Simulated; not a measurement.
**LaS squeezed and stretched**

A database entry relaxed whole under r2SCAN (Fm-3m):

```yaml
crystal:
  lattice:
    - [0.00000, 2.94465, 2.94465]
    - [2.94465, 0.00000, 2.94465]
    - [2.94465, 2.94465, 0.00000]
  atoms:
    - { symbol: La, position: [0.00000, 0.00000, 0.00000] }
    - { symbol: S, position: [0.50000, 0.50000, 0.50000] }
```

The cell was scaled uniformly, its shape held, and the atoms relaxed at each volume with plane-wave PAW DFT (r2SCAN, 500 eV, 10×10×10 Γ-centred mesh, fermi-dirac occupations of width 0.100 eV; no spin, no spin-orbit coupling). One row is withheld.

| volume (Å³/atom) | energy over the lowest (meV/atom) | pressure (GPa) |
| --- | --- | --- |
| 24.001 | 26.7 | 6.01 |
| 24.512 | ? | ? |
| 25.022 | 2.7 | 1.82 |
| 25.533 | 0.0 | 0.05 |
| 26.044 | 2.7 | -1.54 |
| 26.554 | 10.1 | -2.96 |
| 27.065 | 21.9 | -4.24 |

Q: Fit the pressures of the other rows to the third-order Birch-Murnaghan form.

A: With f = [(V₀/V)^(2/3) − 1]/2 and P = 3B₀f(1 + 2f)^(5/2)[1 + 3(B₀′ − 4)f/2], least squares gives V₀ = 25.55 Å³ an atom, B₀ = 83.6 GPa and B₀′ = 4.5; the rows miss the fit by less than 0.01 GPa. The slope of the energies differs from these pressures by 0.08 GPa, since they are taken to zero smearing while pressures follow the free energy.

Q: What does the withheld row hold?

A: The fit gives 3.80 GPa at 24.512 Å³; the run gave 3.80 GPa and 11.4 meV an atom.

Caveats: the shape of the cell was held; 0 K, fixed nuclei; the symmetry was kept, and this need not be the phase that is stable at 0 K; one mesh for all volumes; pressure is positive in compression.

Time and hardware: 8 timed runs behind this (inputs of 2 atoms) took 8.1 to 14 s of wall time each (median 9.2 s), on 2 threads of Arm Neoverse V1. Launch command: `dft run input.yaml --threads 2 --pin off --max-ram 5632MiB --backend cpu --events-out ev --progress --plain --runs-dir out`. The hosts were shared with other jobs. The program was a development build.
